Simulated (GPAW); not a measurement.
Wanted: an ASE script for a GPAW 26.7.0 run.

```
Task                : equation of state
Functional          : TPSS
Dispersion          : D4
Potentials or basis : GPAW PAW data sets (gpaw-data 1.2.1)
Cutoff              : 800 eV
Basis               : pw
k mesh              : 10 × 10 × 10
Occupations         : fermi-dirac, width 0.05 eV
Spin                : no spin polarisation
Eigensolver         : davidson
Maxiter             : 150
Eos scales          : [0.94, 0.96, 0.98, 1.0, 1.02, 1.04, 1.06]
```

The system is GaN.

```
Ga N
1.0
     0.00000    2.25350    2.25350
     2.25350    0.00000    2.25350
     2.25350    2.25350    0.00000
Ga N
1 1
Direct
  0.00000 0.00000 0.00000
  0.75000 0.75000 0.75000
```

The cell is a database's computed one.

One way to write it, as run:

run.py

```python
from ase.calculators.mixing import SumCalculator
from ase.eos import EquationOfState
from ase.io import Trajectory
from ase.spacegroup import crystal
from ase.units import GPa
from dftd4.ase import DFTD4
from gpaw import GPAW, PW

# Ga 4a
# N 4d
atoms = crystal(['Ga', 'N'],
                basis=[[0.0, 0.0, 0.0],
                       [0.25, 0.25, 0.75]],
                spacegroup=216, setting=1,  # F-43m
                cellpar=[4.50700122, 4.50700122, 4.50700122, 90.0, 90.0, 90.0],
                primitive_cell=True)

traj = Trajectory('eos.traj', 'w')
volumes, energies = [], []
for x in [0.94, 0.96, 0.98, 1.0, 1.02, 1.04, 1.06]:
    a = atoms.copy()
    a.set_cell(atoms.cell * x**(1 / 3), scale_atoms=True)
    calc = GPAW(mode=PW(800),
                xc='MGGA_X_TPSS+MGGA_C_TPSS',
                kpts={'size': (10, 10, 10), 'gamma': True},
                occupations={'name': 'fermi-dirac', 'width': 0.05},
                nbands=11,
                convergence={'density': 1e-05, 'energy': 1e-05},
                eigensolver='davidson',
                maxiter=150,
                txt=f'eos-{x:.2f}.txt')
    a.calc = SumCalculator([calc, DFTD4(method='tpss')])
    energies.append(a.get_potential_energy())
    volumes.append(a.get_volume())
    p = -a.get_stress()[:3].mean() / GPa
    calc.write(f'eos-{x:.2f}.gpw')
    traj.write(a)
    print(f'{x:.2f} {volumes[-1]:10.4f} A^3 {energies[-1]:14.6f} eV {p:9.3f} GPa', flush=True)

v0, e0, B = EquationOfState(volumes, energies, eos='birchmurnaghan').fit()
print(f'V0 = {v0:.4f} A^3, E0 = {e0:.6f} eV, B0 = {B / GPa:.2f} GPa')
```

Potentials or basis: GPAW PAW data sets (gpaw-data 1.2.1), pw.

Command:

```bash
$ OMP_NUM_THREADS=1 python run.py
```

Results of the run:

```
Equilibrium volume : 11.67 Å³/atom (rough: see the caveat)
Bulk modulus       : 210 GPa (rough)
```

Caveat: the data sets keep Ga 3d, Li 1s and Be 1s frozen, and some such compounds lay over 1.5 % in volume off other programs; the PAW data sets were made with another functional, which shifts forces and pressure a little.

Wall time 6.5 min on 1 thread of Intel(R) Xeon(R) Platinum 8488C (Sapphire Rapids) (shared host), peak memory 0.56 GiB.
